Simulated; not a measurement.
# ZrSe3: the effect of Hubbard term

Crystal: ZrSe3.

```
CELL_PARAMETERS angstrom
5.41090 0.00000 0.00000
0.00000 3.74880 0.00000
-1.22942 0.00000 9.36363
ATOMIC_POSITIONS crystal
Zr 0.71500 0.75000 0.34400
Zr 0.28500 0.25000 0.65600
Se 0.11200 0.75000 0.83100
Se 0.88800 0.25000 0.16900
Se 0.54400 0.75000 0.82600
Se 0.45600 0.25000 0.17400
Se 0.23800 0.75000 0.44600
Se 0.76200 0.25000 0.55400
```

Alike in all runs:

* Program: an electronic-structure code
* Task: band structure
* Functional: PBEsol
* Potentials or basis: built-in PAW
* Cutoff: 420 eV (not typed: the program's choice for these potentials)
* k mesh: 5 × 7 × 3
* Occupations: fermi-dirac, width 0.05 eV
* Spin: no spin polarisation
* Path: [["G", "Y", "H", "C", "E", "M1", "A", "X", "H1"], ["M", "D", "Z"], ["Y", "D"]]
* Points for each segment of the path: 10
* Hubbard projectors: ortho-atomic (the default)
* Double counting: fll (the default)

```csv
Hubbard term,gap on the mesh (eV),pressure (GPa),largest force (eV/Å)
none,0.53,-0.4,0.27
Zr d U = 1 eV,0.60,0.1,0.30
Zr d U = 2 eV,?,?,?
Zr d U = 3 eV,0.66,1.3,0.37
Zr d U = 4 eV,0.69,2.0,0.41
Zr d U = 5 eV,0.72,2.7,0.47
Zr d U = 6 eV,0.75,3.4,0.53
Zr d U = 8 eV,0.80,5.0,0.67
```

Question: What does the run with Hubbard term Zr d U = 2 eV give?

Answer: gap on the mesh 0.63 eV; pressure 0.7 GPa; largest force 0.33 eV/Å.

Worked out: A parabola through the other rows of the gap on the mesh, of slope 0.038 eV per eV there, gives 0.62 eV, against the run's 0.63. A parabola through the other rows of the pressure, of slope 0.6 GPa per eV there, gives 0.7 GPa, against the run's 0.7. A parabola through the other rows of the largest force, of slope 0.0358 eV/Å per eV there, gives 0.33 eV/Å, against the run's 0.33.

Caveats: the k mesh misses the band edges, so the gap on the mesh is wider than the one along the path; this functional lacks dispersion, which binds the layers, so the pressure and a relaxed spacing across them are unreliable; the PAW data sets come from PBE, with cores solved anew for the run's functional, which leaves a small shift of forces and pressure.

Wall time of the runs with 8 atoms in the input: PBEsol+U band structure (7 runs), 25 to 36 s each; PBEsol band structure, 30 s. They ran on 4 threads of Arm Neoverse V1. Launch command: `dft run input.yaml --threads 4 --pin off --max-ram 11264MiB --backend cpu --events-out ev --progress --plain --runs-dir out`. Each time covers all that its run computed. The hosts were shared with other jobs. The program was a development build.
